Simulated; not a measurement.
# Te3As2 (Kalgoorlieite) (C2/m): relaxation of cell and atoms with PBEsol

Aim: the relaxation of cell and atoms of Te3As2 (Kalgoorlieite) with PBEsol.

All numbers are computed with an electronic-structure code; they aren't measurements. Logs are shortened: lines on timing, memory, paths and dates and some standing lists are left out, and cuts for length are marked.

### 1 The crystal as given

Symmetry: C2/m, No. 12, monoclinic system. The conventional cell has a = 14.357 Å, b = 4.020 Å, c = 9.899 Å, α = 90.00°, β = 95.11°, γ = 90.00°. Around Te (site symmetry m) lie 3 As at 2.76 to 2.82 Å. Around Te (site symmetry m) lie 3 As at 2.65 to 2.95 Å. Te (site symmetry m) is surrounded by 3 As at 2.74 to 2.99 Å. Around As (site symmetry m) lie 3 Te at 2.65 to 2.74 Å. As (site symmetry m) is surrounded by 6 Te at 2.76 to 2.99 Å.

### 2 Relaxation of cell and atoms, PBEsol

File input.yaml:

```yaml
crystal:
  lattice:
    - [7.17865, -2.00995, 0.0]
    - [7.17865, 2.00995, 0.0]
    - [-0.8811692412, 0.0, 9.859702925]
  atoms:
    - { symbol: Te, position: [0.6256, 0.6256, 0.9645] }
    - { symbol: Te, position: [0.3744, 0.3744, 0.0355] }
    - { symbol: Te, position: [0.2223, 0.2223, 0.661] }
    - { symbol: Te, position: [0.7777, 0.7777, 0.339] }
    - { symbol: Te, position: [0.9711, 0.9711, 0.7132] }
    - { symbol: Te, position: [0.0289, 0.0289, 0.2868] }
    - { symbol: As, position: [0.3867, 0.3867, 0.5594] }
    - { symbol: As, position: [0.6133, 0.6133, 0.4406] }
    - { symbol: As, position: [0.7974, 0.7974, 0.8592] }
    - { symbol: As, position: [0.2026, 0.2026, 0.1408] }
hamiltonian:
  xc: pbesol
  pseudopotentials: { kind: paw }
kpoints:
  mp_grid: { grid: [7, 7, 3] }
scf:
  occupations: { method: fermi_dirac, width: 0.05 }
output:
  forces: true
  stress: true
  eigenvalues: true
  write_density: true
  write_potential: true
  elf: true
  volumetric_format: npy
relax:
  f_tol: 0.01
  max_steps: 40
  cell: { stress_tol: 0.05 }
```

Potentials or basis: built-in PAW.

Command:

```sh
$ dft run input.yaml --threads 4 --pin off --max-ram 11264MiB --backend cpu --events-out ev --progress --plain --runs-dir out
```

Output:

```text
Warning: RAYON_NUM_THREADS=4 ignored (pool sized by the plan → 4); use --threads N
Engine: dft, aarch64-unknown-linux-gnu
Pseudopotentials: kind: paw
Pseudopotential: Te, paw, valence charge 16, recommended cutoff 420 eV (normal), Te.paw
Pseudopotential: As, paw, valence charge 15, recommended cutoff 420 eV (normal), As.paw
Functional definition: PBEsol
  exchange = pbesol_x
  correlation = pbesol_c
Crystal: 10 atoms, lattice volume = 284.526 Å³
Basis set: ecut = 420 eV, 5571 PW (Γ), exchange–correlation on 100×100×144 points (8 copies of the dense FFT grid, shifted against one another)
Bands: 94, of which v1, the nominal top of the filled ones, is band 78 counted from 1 (77 counted from 0)
Symmetry: 4 space group operations
Space group: C2/m (ITA 12), of the structure as read, at distance tolerance 6.6e-5 Å
k-points: 44 of 147
Non-local potential: Te, projectors of the file, l = 0: 2, l = 1: 2, l = 2: 2, l = 3: 2
Non-local potential: As, projectors of the file, l = 0: 2, l = 1: 2, l = 2: 3, l = 3: 1
PAW form: soft (Blöchl's): semilocal exchange-correlation on the pseudo side does not see the compensation charge
PAW frozen core: Te, regenerated for the run's functional, and the local potential with it (the file was generated under x = pbe(κ = 0.804, μ = 0.2195149727645171), c = pbe(β = 0.06672455060314922))
PAW frozen core: As, regenerated for the run's functional, and the local potential with it (the file was generated under x = pbe(κ = 0.804, μ = 0.2195149727645171), c = pbe(β = 0.06672455060314922))
PAW one-centre angular grid: Te, 590 points (default); XC on 64 Gauss nodes
PAW one-centre angular grid: As, 590 points (default); XC on 64 Gauss nodes
Initial density: superposition of atomic densities (neutral atoms: chi_scale 0, normalization atom), corrected by the library's trained network
Initial wavefunctions: pseudopotential atomic-orbital guess
Functional: x = pbesol(κ = 0.804, μ = 0.12345679012345678), c = pbesol(β = 0.046)
SCF iter   1: F=—  HF=-60661.279923 eV  |F-HF|=—  |Δ(HF+E_count)|=         —  Δρ=2.21e-3  dr2=2.53e-2  ethr=1.77e-3  ⟨swp⟩=6.5  Hψ=15849  notcnv=0  defer=63
preconditioner: auto → Resta (q_TF=auto, 2.468 Å⁻¹)  ε∞=4.5  [insulator: Δε(μ)=0.447 eV  Ē_g=8.748 eV  σ=0.050 eV  W_gap=0.98  n_scr=66 (ndim 8)  ℏωp=16.5 eV  f_vac=0.017  D(μ)=0.04/eV (n_scr^D=0)  ε∞_Penn≈4.5]
SCF iter   2: F=—  HF=-60661.270809 eV  |F-HF|=—  |Δ(HF+E_count)|=   9.11e-3  Δρ=1.19e-3  dr2=4.27e-3  ethr=1.62e-5  ⟨swp⟩=2.0  Hψ=6182  notcnv=0  defer=126
SCF iter   3: F=—  HF=-60661.270770 eV  |F-HF|=—  |Δ(HF+E_count)|=   3.90e-5  Δρ=5.05e-4  dr2=1.19e-3  ethr=2.74e-6  ⟨swp⟩=3.0  Hψ=7345  notcnv=0  defer=126
SCF iter   4: F=—  HF=-60661.270870 eV  |F-HF|=—  |Δ(HF+E_count)|=   1.00e-4  Δρ=1.86e-4  dr2=1.49e-4  ethr=7.65e-7  ⟨swp⟩=2.0  Hψ=4398  notcnv=0  defer=126
SCF iter   5: F=—  HF=-60661.270916 eV  |F-HF|=—  |Δ(HF+E_count)|=   4.58e-5  Δρ=5.46e-5  dr2=2.16e-5  ethr=9.54e-8  ⟨swp⟩=2.0  Hψ=4990  notcnv=0  defer=126
SCF iter   6: F=—  HF=-60661.270989 eV  |F-HF|=—  |Δ(HF+E_count)|=   7.24e-5  Δρ=2.20e-5  dr2=2.01e-6  ethr=1.39e-8  ⟨swp⟩=2.0  Hψ=7074  notcnv=0  defer=126
SCF iter   7: F=—  HF=-60661.270990 eV  |F-HF|=—  |Δ(HF+E_count)|=   1.24e-6  Δρ=8.41e-6  dr2=3.63e-7  ethr=1.29e-9  ⟨swp⟩=2.0  Hψ=6024  notcnv=0  defer=126
SCF iter   8: F=-60661.270990 eV  HF=-60661.270990 eV  |F-HF|=8.56e-9  |Δ(HF+E_count)|=   9.88e-9  Δρ=3.15e-6  dr2=5.82e-8  ethr=6.41e-11  ⟨swp⟩=15.8  Hψ=31555  notcnv=0
SCF 1 converged in 8 iterations: F = -60661.270990 eV  dr2 = 5.82e-8
relax step   1: F+E_penalty+E_count = -60661.27098987 eV  Δ(F+E_penalty+E_count) = +0.000e0 eV  max|allowed force component| = 1.574e-1 eV/Å  Δτ_max = 0.0000 Å  P = -0.757 GPa  Ω = 284.526 Å³  (8 SCF iters, dr2 threshold 1.00e-7 eV, accepted)
[... 82 lines left out ...]
SCF 8 converged in 6 iterations: F = -60661.319399 eV  dr2 = 5.34e-11
relax step   8: F+E_penalty+E_count = -60661.31939925 eV  Δ(F+E_penalty+E_count) = +1.547e-3 eV  max|allowed force component| = 8.966e-3 eV/Å  Δτ_max = 0.0000 Å  P = +0.000 GPa  Ω = 275.412 Å³  stress off target by 3.35e-2 GPa  SCF on the basis re-selected at this cell (its energy is not comparable with the rows above)  (6 SCF iters)
basis re-selected at this cell: Δ(F+E_penalty+E_count) = +1.547e-3 eV, ΔP = -0.001 GPa vs the last step (what re-selecting the basis moved, of the pressure what is left beyond the Pulay correction that the steps carried, after the strain that the cell walked since its last selection, with what the two solves' SCF thresholds leave and, on support functions, any second-order correction that the steps lacked; it is no measure of the basis error at this ecutwfc). This SCF's stress stands 3.35e-2 GPa from its target on what of the cell is left free (relax.cell.stress_tol is 5.00e-2 GPa) and its largest allowed force component is 8.97e-3 eV/Å (relax.f_tol is 1.00e-2 eV/Å): within both
SCF converged after 6 iterations
Free energy (F): -60661.319399 eV
Harris-Foulkes:  -60661.319399 eV  (|F-HF|=1.46e-11)
Internal energy: -60661.318442 eV  (E = F + TS)
E sigma→0 (E₀):  -60661.318921 eV
Entropy (-TS):   -0.000957 eV (-0.096 meV/atom)
Fermi energy:    9.856198 eV
--- Per-component energies (eV) ---
  E_band       = -2463.437144
  E_kinetic    = 1493.679422
  E_local      = -14499.601003  (includes V_loc(G=0)·N_el)
  E_nonlocal   = -4521.914769
  E_hartree    = 8677.925745
  E_xc         = -1055.911171
  E_vxc        = -942.682506  (∫ρ·V_xc dr)
  E_paw        = -34674.939568  (= ΣΔE_a)
  E_vpaw       = -1348.769259  (= ΣTr[D̂ρ^β])
  E_aug_tail   = -0.001048  (compensation charges beyond the density's cutoff)
  E_ewald      = -16086.670658
  E_core_change = 6.114606  (= ΣΔE_core)
  E_smearing   = -0.000957  (= −TS)
  E_closure    = 0.000000  (closes the sum)
  Σ components = -60661.319399   (vs F -60661.319399, Δ=0.00e0)
--- Forces (eV/Å), atoms counted from 1 ---
  atom   1  Te    -0.00132825     0.00000000    -0.00189045
  atom   2  Te     0.00132825     0.00000000     0.00189045
  atom   3  Te     0.00411145     0.00000000     0.00154527
  atom   4  Te    -0.00411145     0.00000000    -0.00154527
  atom   5  Te    -0.00502063     0.00000000     0.00136073
  atom   6  Te     0.00502063     0.00000000    -0.00136073
  atom   7  As     0.00220086     0.00000000     0.00244063
  atom   8  As    -0.00220086     0.00000000    -0.00244063
  atom   9  As     0.00107465     0.00000000    -0.00896599
  atom  10  As    -0.00107465     0.00000000     0.00896599
  max |Σ_I F_I| component: 0.00e0 eV/Å
--- Stress (GPa, compression-positive) ---
       -0.001904       0.000000      -0.029708
        0.000000      -0.005689       0.000000
       -0.029708       0.000000       0.008511
  P = ⅓ Tr σ = 0.0003 GPa (0.003 kbar)
--- Band table (eV; the first three rows and the last of 44) ---
  k-point 0: bands = ["-27.1990", "-27.1988", "-27.1909", "-27.1909", "-27.1860", "-27.1859", "-27.1720", "-27.1695", "-27.1504", "-27.1491", "-27.1166", "-27.1164", "-27.1040", "-27.1037", "-27.0904", "-27.0900", "-27.0841", "-27.0833", "-27.0821", "-27.0799", "-27.0792", "-27.0771", "-27.0760", "-27.0755", "-27.0707", "-27.0701", "-27.0698", "-27.0678", "-27.0641", "-27.0632", "-26.4887", "-26.4885", "-26.4862", "-26.4862", "-26.4834", "-26.4834", "-26.4789", "-26.4785", "-26.4755", "-26.4723", "-26.4637", "-26.4630", "-26.4625", "-26.4623", "-26.4512", "-26.4502", "-26.4428", "-26.4422", "-26.4339", "-26.4332", "-4.4438", "-3.3077", "-3.2754", "-2.0769", "-1.6586", "-1.5717", "-0.0762", "0.4320", "0.5819", "1.3198", "3.7325", "5.8223", "5.8535", "5.9491", "6.1359", "6.6057", "6.7469", "7.1635", "7.2625", "7.5101", "7.5984", "8.5822", "8.7951", "8.8481", "8.8548", "9.1656", "9.2175", "9.2236", "10.8516", "10.9764", "11.1195", "11.2644", "11.2763", "11.4215", "11.6242", "11.7574", "11.9998", "12.2806", "12.6473", "13.0318", "13.3153", "15.0322", "15.1715", "15.3268"]
  k-point 1: bands = ["-27.1990", "-27.1988", "-27.1909", "-27.1909", "-27.1860", "-27.1859", "-27.1720", "-27.1695", "-27.1504", "-27.1491", "-27.1166", "-27.1165", "-27.1040", "-27.1037", "-27.0904", "-27.0900", "-27.0841", "-27.0831", "-27.0824", "-27.0799", "-27.0788", "-27.0774", "-27.0762", "-27.0753", "-27.0707", "-27.0701", "-27.0697", "-27.0678", "-27.0641", "-27.0632", "-26.4887", "-26.4885", "-26.4862", "-26.4862", "-26.4834", "-26.4833", "-26.4789", "-26.4785", "-26.4755", "-26.4723", "-26.4637", "-26.4630", "-26.4625", "-26.4623", "-26.4512", "-26.4502", "-26.4428", "-26.4422", "-26.4339", "-26.4332", "-4.3039", "-3.8982", "-2.7437", "-2.0215", "-1.6172", "-1.4754", "-0.6061", "0.1064", "1.0117", "1.5755", "3.9879", "4.7239", "5.7674", "6.2617", "6.4142", "6.5899", "6.9663", "7.0764", "7.1950", "7.8830", "7.9883", "8.3788", "8.3998", "8.6065", "9.0667", "9.2624", "9.4285", "9.6834", "10.1433", "10.6928", "10.9593", "11.0723", "11.1504", "11.5440", "11.8632", "11.9329", "12.1495", "12.3129", "12.5834", "12.9648", "13.5534", "14.2908", "15.2012", "15.6132"]
  k-point 2: bands = ["-27.1989", "-27.1988", "-27.1906", "-27.1905", "-27.1853", "-27.1852", "-27.1718", "-27.1697", "-27.1505", "-27.1493", "-27.1167", "-27.1166", "-27.1040", "-27.1037", "-27.0904", "-27.0901", "-27.0836", "-27.0827", "-27.0816", "-27.0795", "-27.0791", "-27.0774", "-27.0754", "-27.0749", "-27.0706", "-27.0702", "-27.0699", "-27.0679", "-27.0640", "-27.0631", "-26.4887", "-26.4885", "-26.4869", "-26.4868", "-26.4833", "-26.4833", "-26.4794", "-26.4791", "-26.4751", "-26.4724", "-26.4639", "-26.4629", "-26.4628", "-26.4623", "-26.4513", "-26.4501", "-26.4429", "-26.4423", "-26.4337", "-26.4330", "-4.2732", "-3.1709", "-3.1313", "-1.9324", "-1.6506", "-1.3838", "-0.2788", "0.2998", "0.4948", "1.2489", "3.9210", "5.2989", "5.3988", "5.6816", "5.9012", "6.0053", "6.2929", "6.6520", "6.9225", "7.6309", "7.9295", "8.4001", "8.4682", "8.7297", "8.9539", "9.1212", "9.2931", "9.4034", "10.7694", "10.9232", "11.0812", "11.4028", "11.5311", "11.5901", "11.8681", "12.0915", "12.4378", "12.6298", "12.8720", "13.0702", "13.7881", "14.8274", "15.2735", "15.4372"]
  k-point 43: bands = ["-27.1987", "-27.1986", "-27.1906", "-27.1905", "-27.1853", "-27.1853", "-27.1718", "-27.1696", "-27.1506", "-27.1494", "-27.1167", "-27.1166", "-27.1041", "-27.1038", "-27.0901", "-27.0900", "-27.0832", "-27.0821", "-27.0815", "-27.0799", "-27.0790", "-27.0777", "-27.0756", "-27.0749", "-27.0706", "-27.0700", "-27.0696", "-27.0693", "-27.0644", "-27.0627", "-26.4886", "-26.4886", "-26.4870", "-26.4866", "-26.4833", "-26.4833", "-26.4794", "-26.4792", "-26.4751", "-26.4723", "-26.4639", "-26.4629", "-26.4628", "-26.4622", "-26.4520", "-26.4494", "-26.4427", "-26.4425", "-26.4336", "-26.4330", "-3.9252", "-3.5932", "-3.0283", "-2.1481", "-1.8253", "-1.3628", "-0.5781", "0.0669", "1.2687", "1.8732", "4.8516", "4.9662", "5.1756", "5.6767", "5.9438", "6.2103", "6.5368", "6.6566", "7.0357", "7.2840", "7.4537", "7.6772", "7.7847", "8.0033", "8.6051", "8.7292", "8.9710", "9.0646", "10.8629", "10.9221", "11.1836", "11.3070", "11.6901", "12.0284", "12.1508", "12.3536", "12.4901", "13.0827", "13.6893", "14.0848", "14.1687", "14.6567", "14.7259", "14.9089"]
--- Relaxed structure (7 steps of the walk, 7 accepted, 1 SCFs on fresh bases) ---
  F+E_penalty+E_count = -60661.31939925 eV   max|allowed force component| = 8.966e-3 eV/Å   (the final SCF, on the basis selected at the relaxed cell)
  cell:  # Å, volume = 275.4122 Å³
    - [7.071607711707303, -2.012646001809021, -0.058204128511284495]
    - [7.071607711707303, 2.012646001809021, -0.058204128511284495]
    - [-0.9479719191657178, 0.0, 9.683173626368092]
  atoms:
    - { symbol: Te, position: [0.62335987679506, 0.62335987679506, 0.9616858151449014] }
    - { symbol: Te, position: [0.3766401232049404, 0.3766401232049404, 0.03831418485509877] }
    - { symbol: Te, position: [0.21842251211551197, 0.21842251211551197, 0.6593336465077577] }
    - { symbol: Te, position: [0.7815774878844881, 0.7815774878844881, 0.34066635349224234] }
    - { symbol: Te, position: [0.9708153869988871, 0.9708153869988871, 0.7145453997809812] }
    - { symbol: Te, position: [0.029184613001113045, 0.029184613001113045, 0.2854546002190188] }
    - { symbol: As, position: [0.3847162570662113, 0.3847162570662113, 0.5521267808553936] }
    - { symbol: As, position: [0.6152837429337893, 0.6152837429337893, 0.44787321914460665] }
    - { symbol: As, position: [0.7996057252360707, 0.7996057252360707, 0.8586563702226552] }
    - { symbol: As, position: [0.20039427476392954, 0.20039427476392954, 0.14134362977734502] }
```

Wall time 2.4 min (4 threads of Arm Neoverse V2, shared host); peak memory 1.4 GiB.

What came out:

* Free energy: -60661.3194 eV
* Relaxed volume: 27.54 Å³/atom
* Relaxed cell: a = 7.353 Å, b = 7.353 Å, c = 9.729 Å, α = 95.83°, β = 95.83°, γ = 31.77°
* Space group after relaxing (to 0.05 Å): C2/m (No. 12)
* Energy gained by relaxing: 4.8 meV/atom
* Ionic steps: 8
* Pressure after relaxing: 0.0 GPa
* Largest force after relaxing: 0.009 eV/Å
* Band gap on the k mesh: 0.34 eV, indirect (least direct gap 0.46 eV)

Forces on the atoms (eV/Å):
```
Te  -0.001  0.000 -0.002
Te   0.001  0.000  0.002
Te   0.004  0.000  0.002
Te  -0.004  0.000 -0.002
Te  -0.005  0.000  0.001
Te   0.005  0.000 -0.001
As   0.002  0.000  0.002
As  -0.002  0.000 -0.002
As   0.001  0.000 -0.009
As  -0.001  0.000  0.009
```

Step by step:
```
step  energy change (eV)  largest force (eV/Å)  volume (Å³)
   1              0.0000                0.1576       284.53
   2             -0.0180                0.1474       269.85
   3             -0.0454                0.0625       276.72
   4             -0.0480                0.0471       275.92
   5             -0.0488                0.0248       276.28
   6             -0.0498                0.0159       275.44
   7             -0.0500                0.0090       275.41
   8             -0.0484                0.0090       275.41
```

Final structure:
```
Te As
1.0
     7.07161   -2.01265   -0.05820
     7.07161    2.01265   -0.05820
    -0.94797    0.00000    9.68317
Te As
6 4
Direct
  0.62336 0.62336 0.96169
  0.37664 0.37664 0.03831
  0.21842 0.21842 0.65933
  0.78158 0.78158 0.34067
  0.97082 0.97082 0.71455
  0.02918 0.02918 0.28545
  0.38472 0.38472 0.55213
  0.61528 0.61528 0.44787
  0.79961 0.79961 0.85866
  0.20039 0.20039 0.14134
```

Caveat: odd divisions of the mesh miss points on the zone boundary, where band edges often lie, so the gap on the mesh can be too wide; the plane-wave basis is chosen anew once the cell has moved, so the energies of steps on either side of that aren't comparable; spin-orbit coupling is left out, which moves the levels of the heavy elements; the PAW data sets come from PBE, with cores solved anew for the run's functional, which leaves a small shift of forces and pressure. A hybrid or GW would open this gap; PBEsol tends to underestimate it.

### 3 The reference run

An earlier run on the cell as given: functional PBEsol; potentials or basis built-in PAW; cutoff 420 eV (not typed: the program's choice for these potentials); k mesh 7 × 7 × 3; occupations fermi-dirac, width 0.05 eV; no spin polarisation.

- Pressure: -0.8 GPa
- Largest force: 0.158 eV/Å
- Band gap on the k mesh: 0.43 eV, indirect (least direct gap 0.44 eV)
